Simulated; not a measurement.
Method: DFT PBE, scalar-relativistic, plane waves, PAW. All cells share a 420 eV cutoff and Γ-centred k meshes spaced about 0.3 Å⁻¹ or finer (0.25 for metals, 2π included). No spin polarisation.

Relaxed structures of Li5Sn2, with energies over the first row. Coordination counts all near atoms (those within 1.25 times the shortest distance at each site; a plus sign parts nearer from farther groups; a slash parts the counts of unlike sites).

```tsv
#	form	sites	V (Å³/atom)	coordination	ΔE (meV/atom)
1	R-3m	Li 3b, 6c, 6c; Sn 6c	18.2	Li 8+6, Sn 8+6	0
2	P6/mmm	Li 3g, 2e; Sn 2c	19.3	Li 1+1/12, Sn 15	188
```

A further structure, relaxed alike:

```
CELL_PARAMETERS angstrom
-3.38644 3.38644 3.19471
3.38644 -3.38644 3.19471
3.38644 3.38644 -3.19471
ATOMIC_POSITIONS crystal
Li 0.15521 0.15521 0.54641
Li 0.60880 0.60880 0.45359
Li 0.15521 0.60880 0.00000
Li 0.60880 0.15521 0.00000
Li 0.70848 0.70848 0.00000
Sn 0.13186 0.63186 0.50000
Sn 0.63186 0.13186 0.50000
```

Task: Where does it fall in the ranking, and at what energy?

Result: It falls between rows 1 and 2, 143 meV/atom above row 1, with space group I4mm (No. 107) and 20.9 Å³/atom. Counting all near atoms, this cell has Li 10/8+4, Sn 8+4 and row 1 has Li 8+6, Sn 8+6. Li on a site of symmetry m has 6 Li at 2.84–3.23 Å, 4 Sn at 2.89 Å and 2 Li at 3.70 Å; Li on a site of symmetry 4mm has 8 Li at 2.84–3.01 Å and 4 Sn at 3.42 Å; Sn is surrounded by 8 Li at 2.89 Å, 2 Sn at 3.19 Å and 2 Li at 3.42 Å.

With atoms moved at random, row 1 came back. Row 2 and the further cell had no clear such test and can be saddle points. Row 1 has the structure into which a cell as deposited in COD relaxes.

Wall-clock times, where recorded: PBE cell relaxation (5 runs, 7 atoms), 22 s to 3.8 min each on one thread; PBE phonon run, 11 min on 3 threads. They ran on Arm Neoverse V2. Launch command of the longest: `dft run input.yaml --threads 3 --pin off --max-ram 7680MiB --backend cpu --events-out ev --progress --plain --runs-dir out`. This isn't a like-for-like benchmark. The hosts were shared, so the times are rough. The program was a development build.
